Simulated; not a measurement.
**Field gradients of ZrO2 from run to run**

Cell of run 1: a computed structure from the Materials Project (it need not be an observed phase).

```cif
data_ZrO2
_symmetry_space_group_name_H-M 'Pnma'
_symmetry_Int_Tables_number 62
_cell_length_a 7.6661
_cell_length_b 3.4478
_cell_length_c 5.4258
_cell_angle_alpha 90.000
_cell_angle_beta 90.000
_cell_angle_gamma 90.000
loop_
_atom_site_label
_atom_site_type_symbol
_atom_site_symmetry_multiplicity
_atom_site_Wyckoff_symbol
_atom_site_fract_x
_atom_site_fract_y
_atom_site_fract_z
Zr Zr 4 c 0.8304 0.2500 0.1440
O5 O 4 c 0.1100 0.2500 0.1084
O6 O 4 c 0.3566 0.7500 0.1309
```

One atom of each set is listed.

All runs are DFT with the program (plane waves and PAW, scalar-relativistic unless spin–orbit coupling is named, Γ-centred meshes, Fermi–Dirac smearing where given) in this cell.

Run 1: PBE, atoms as given; 420 eV, 3×6×4 k-points, smearing 0.02 eV.
Run 2: r2SCAN, atoms as given; 500 eV, 3×6×4 k-points, smearing 0.02 eV.
Run 3: PBE with spin–orbit coupling, atoms as given; 420 eV, 3×6×4 k-points, smearing 0.02 eV.

| run | Zr V_zz (η) | O5 V_zz (η) | O6 V_zz (η) |
| --- | --- | --- | --- |
| 1 | -1.40 (0.13) | 1.35 (0.66) | -1.47 (0.17) |
| 2 | -1.46 (0.10) | 1.33 (0.67) | -1.51 (0.20) |
| 3 | ? | ? | ? |

V_zz in 10²¹ V/m².

(1) Estimate the row of run 3.

Results:

(1) Zr: -1.40 (0.13); O5: 1.36 (0.66); O6: -1.47 (0.17). It lies nearest to run 1, from whose tensors on these sites it differs by 0.00 at most (largest principal value of the difference). Taken one at a time, the functional (r2SCAN with its higher cutoff) moves the tensors on these sites by up to 0.09 (largest principal value of the change, on O6), spin–orbit coupling by 0.00.

Cost: 3 timed runs behind this (inputs of 12 atoms) needed 15 s to 1.9 min of wall time each, on one thread of Intel Xeon Platinum 8488C (Sapphire Rapids). Launch command: `dft run input.yaml --threads 1 --pin off --max-ram 2560MiB --backend cpu --events-out ev --progress --plain --runs-dir out`. The hosts were shared with other jobs. The program was a development build.
